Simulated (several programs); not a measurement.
# Many methods on one cell: Cd2SeS (P3m1)

A 4-atom cell of Cd2SeS (P3m1) from a materials database, relaxed with r2SCAN in the unnamed code, was computed with several methods. Space group P3m1 (No. 156), trigonal; a = 4.251 Å, c = 6.929 Å in the conventional setting, 27.11 Å³ an atom. Cd is surrounded by 1 S at 2.55 Å and 3 Se at 2.63 Å; Cd is surrounded by 3 S at 2.57 Å and 1 Se at 2.66 Å; Se is surrounded by 4 Cd at 2.63–2.66 Å; S is surrounded by 4 Cd at 2.55–2.57 Å. Calculated for a static, non-magnetic cell.

```
Cd Se S
1.0
     4.25058    0.00000    0.00000
    -2.12529    3.68111    0.00000
     0.00000    0.00000    6.92932
Cd Se S
2 1 1
Direct
  0.00000 0.00000 0.48932
  0.33333 0.66667 0.01058
  0.33333 0.66667 0.62643
  0.00000 0.00000 0.12167
```

Gaps and times are for a single point on this cell; volume and bulk modulus come from each method's own relaxation or energy curve at fixed shape, which is too stiff where a cell has free coordinates or axes. Times are rough, from shared hosts (Arm Neoverse V1; Intel Xeon Platinum 8488C). A dagger marks a closed or tiny gap in a crystal that DFT finds insulating: a failure of the method or a wrong SCF state. A double dagger marks a value from a curve with shape and coordinates held. PM6 (MOPAC), PM7 (MOPAC), GFN1-xTB (tblite), GFN2-xTB (tblite) treat a cluster of cells at its zone centre, which samples few k points: where these miss a band edge, the gap comes out too large for that reason alone. Gaps from k meshes are read at a limited set of points (mesh, symmetry points, PBE's band edges), so each method's own least gap may be somewhat smaller. Force fields have no electrons; where one was fitted to this phase, its volume and modulus reflect the fit. xTB and the PM methods were fitted mostly to molecules, and can miss a solid's gap by electronvolts. Minimal bases can be far off for gaps. Times of the plane-wave ladder aren't listed, since it ran on unlike processors and cards. GLLB-SC's gap includes the derivative discontinuity. G0W0 is at finite bands, cutoff and mesh. d marks a direct gap, i an indirect one (no mark: not told apart), a dash a value that wasn't computed or didn't pass its checks.

```json
{"method": "PBEsol", "kind": "semilocal", "gap (eV)": "–", "own volume (Å³/atom)": "26.37", "bulk modulus (GPa)": "–", "atoms computed": "4", "processor time": "–"}
{"method": "CdTeZnSeHgS0.sw (LAMMPS)", "kind": "force field", "gap (eV)": "–", "own volume (Å³/atom)": "26.23", "bulk modulus (GPa)": "57‡", "atoms computed": "4", "processor time": "–"}
{"method": "GFN1-xTB (tblite)", "kind": "tight binding", "gap (eV)": "0.00†", "own volume (Å³/atom)": "28.55‡", "bulk modulus (GPa)": "40‡", "atoms computed": "cluster", "processor time": "–"}
{"method": "light PBE (260 eV and a coarse mesh)", "kind": "light plane-wave", "gap (eV)": "0.76 d", "own volume (Å³/atom)": "–", "bulk modulus (GPa)": "–", "atoms computed": "4", "processor time": "3.6 s"}
{"method": "GFN2-xTB (tblite)", "kind": "tight binding", "gap (eV)": "1.28", "own volume (Å³/atom)": "29.42‡", "bulk modulus (GPa)": "25‡", "atoms computed": "cluster", "processor time": "–"}
{"method": "PM7 (MOPAC)", "kind": "semi-empirical", "gap (eV)": "5.13", "own volume (Å³/atom)": "28.71‡", "bulk modulus (GPa)": "106‡", "atoms computed": "cluster", "processor time": "–"}
{"method": "PM6 (MOPAC)", "kind": "semi-empirical", "gap (eV)": "2.20", "own volume (Å³/atom)": "–", "bulk modulus (GPa)": "–", "atoms computed": "cluster", "processor time": "–"}
{"method": "PBE/SZV (CP2K)", "kind": "small basis", "gap (eV)": "0.83 d", "own volume (Å³/atom)": "28.14‡", "bulk modulus (GPa)": "58‡", "atoms computed": "4", "processor time": "–"}
{"method": "PBE/DZVP (CP2K)", "kind": "small basis", "gap (eV)": "0.73 d", "own volume (Å³/atom)": "28.35‡", "bulk modulus (GPa)": "48‡", "atoms computed": "4", "processor time": "–"}
{"method": "PBE", "kind": "semilocal", "gap (eV)": "0.75 d", "own volume (Å³/atom)": "27.85", "bulk modulus (GPa)": "49‡", "atoms computed": "4", "processor time": "–"}
{"method": "LDA", "kind": "semilocal", "gap (eV)": "0.47 d", "own volume (Å³/atom)": "–", "bulk modulus (GPa)": "–", "atoms computed": "4", "processor time": "–"}
{"method": "PBE/single zeta (GPAW)", "kind": "small basis", "gap (eV)": "0.77 d", "own volume (Å³/atom)": "–", "bulk modulus (GPa)": "–", "atoms computed": "4", "processor time": "–"}
{"method": "GLLB-SC (GPAW)", "kind": "model potential", "gap (eV)": "1.72", "own volume (Å³/atom)": "–", "bulk modulus (GPa)": "–", "atoms computed": "4", "processor time": "–"}
{"method": "r2SCAN", "kind": "semilocal", "gap (eV)": "1.22 d", "own volume (Å³/atom)": "27.11", "bulk modulus (GPa)": "56‡", "atoms computed": "4", "processor time": "–"}
{"method": "PBE+SOC", "kind": "semilocal", "gap (eV)": "0.65 d", "own volume (Å³/atom)": "–", "bulk modulus (GPa)": "–", "atoms computed": "4", "processor time": "–"}
{"method": "HSE06", "kind": "hybrid", "gap (eV)": "1.70 d", "own volume (Å³/atom)": "–", "bulk modulus (GPa)": "–", "atoms computed": "4", "processor time": "–"}
{"method": "PBE0", "kind": "hybrid", "gap (eV)": "2.31 d", "own volume (Å³/atom)": "–", "bulk modulus (GPa)": "–", "atoms computed": "4", "processor time": "–"}
{"method": "G0W0@PBE (120 eV screening cutoff)", "kind": "many-body", "gap (eV)": "1.42", "own volume (Å³/atom)": "–", "bulk modulus (GPa)": "–", "atoms computed": "4", "processor time": "–"}
{"method": "G0W0@r2SCAN (140 eV screening cutoff)", "kind": "many-body", "gap (eV)": "1.76", "own volume (Å³/atom)": "–", "bulk modulus (GPa)": "–", "atoms computed": "4", "processor time": "–"}
```

Against HSE06 (1.70 eV) and with closed or daggered gaps left aside, the nearest gap at the points sampled is that of GLLB-SC (GPAW) (+0.02 eV) and the farthest that of PM7 (MOPAC) (+3.43 eV). HSE06 is only a yardstick of convenience, and nearness to it can be luck.

Volumes against r2SCAN's: PBEsol -2.7 %, CdTeZnSeHgS0.sw (LAMMPS) -3.2 %, PBE +2.7 %.

Only the rows marked +SOC include spin-orbit coupling.
